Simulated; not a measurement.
Density of states of SrC₂ (C2/c, a = 7.042 Å, b = 4.451 Å, c = 7.719 Å, α = 90.00°, β = 107.22°, γ = 90.00°), in states per eV and primitive cell, averaged over bins of 0.5 eV. Computed with DFT r2SCAN, scalar-relativistic, plane waves, PAW.

Settings: cutoff 500 eV, Γ-centred mesh 6×6×4 on the computed 6-atom cell, Gaussian smearing of 0.02 eV; no spin polarisation.

The cell is relaxed at this level. The states (both spins) are summed by tetrahedra on a 9×9×6 mesh at the self-consistent density. Energies are bin centres; the table starts no lower than −8 eV and ends at 6 eV, or lower where the solved bands end.

The gap is 2.53 eV at this level, with the zero inside it.

```tsv
E − E_F (eV)	total	C 2p	C 2s	Sr 5s	Sr 4p
-4.80	4.61	2.16	2.00	0.31	0.07
-4.30	3.35	1.57	1.59	0.09	0.04
-3.80	0.04	0.02	0.02	0.00	0.00
-3.30	1.74	1.45	0.04	0.20	0.01
-2.80	5.21	4.62	0.17	0.26	0.08
-2.30	8.35	7.96	0.09	0.04	0.10
-1.80	3.20	2.58	0.32	0.18	0.03
-1.30	5.50	3.95	1.02	0.21	0.05
-0.80	0.00	0.00	0.00	0.00	0.00
-0.30	0.00	0.00	0.00	0.00	0.00
0.20	0.00	0.00	0.00	0.00	0.00
0.70	0.00	0.00	0.00	0.00	0.00
1.20	0.02	0.01	0.00	0.00	0.00
1.70	0.26	0.16	0.00	0.00	0.00
2.20	0.88	0.52	0.01	0.00	0.00
2.70	1.98	1.16	0.01	0.01	0.00
3.20	1.90	1.15	0.01	0.01	0.00
3.70	2.70	1.60	0.02	0.03	0.00
4.20	2.92	1.76	0.03	0.08	0.00
4.70	3.22	2.01	0.04	0.16	0.01
5.20	2.52	1.30	0.04	0.12	0.00
5.70	2.39	0.56	0.05	0.12	0.00
```

The columns after the total are the main Löwdin projections on the occupied valence shells of the potentials; 1 other is left out. The rest of the total lies in those, in shells that are empty in the free atom, which aren't projected, and between the atoms.

Cost: 1 run of about 2.7 core-minutes, on Arm Neoverse V1 (shared hosts).